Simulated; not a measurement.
## TiB (F-43m): electronic heat capacity and spin susceptibility from the density of states

The calculation used DFT PBE, scalar-relativistic, plane waves, PAW.

Plane waves to 420 eV, a k mesh through Γ of 14×14×14 on the computed 2-atom cell and Gaussian smearing (0.10 eV); no spin polarisation.

Relaxed cell: F-43m, a = 4.960 Å, b = 4.960 Å, c = 4.960 Å, α = 90.00°, β = 90.00°, γ = 90.00°, 2 atoms in the primitive cell. Whether it is the stable form of this composition wasn't checked.

The density of states at the Fermi level is 1.799 states/eV in the cell of 2 atoms (1 formula unit; both spins, tetrahedra on a 21×21×21 mesh).

Problem. What Sommerfeld coefficient and Pauli susceptibility does this give?

Solution. Per formula unit N(E_F) = 1.799 states/eV. γ = (π²/3) k_B² N(E_F) N_A = 2.357 mJ/(mol K²) per state/eV, so γ = 4.2 mJ/(mol K²), a mole of formula units. χ_P = μ_B² N(E_F) N_A = 3.23×10⁻⁵ emu/mol per state/eV gives 5.8×10⁻⁵ emu/mol. This is the bare band result: a measured γ of the same phase is as a rule larger by a factor 1 + λ from phonons and spin fluctuations, the spin part of χ is larger by the Stoner factor, and a measured χ also holds orbital and core terms. N(E_F) at one energy is sensitive to the mesh where the density of states has sharp peaks.

Timing: the PBE single point behind this (2 atoms in its input) took 34 s of wall time on one thread (processor not recorded). The command was `dft run input.yaml --threads 1 --pin off --max-ram 2560MiB --backend cpu --events-out ev --progress --plain --runs-dir out`. The program was a development build.
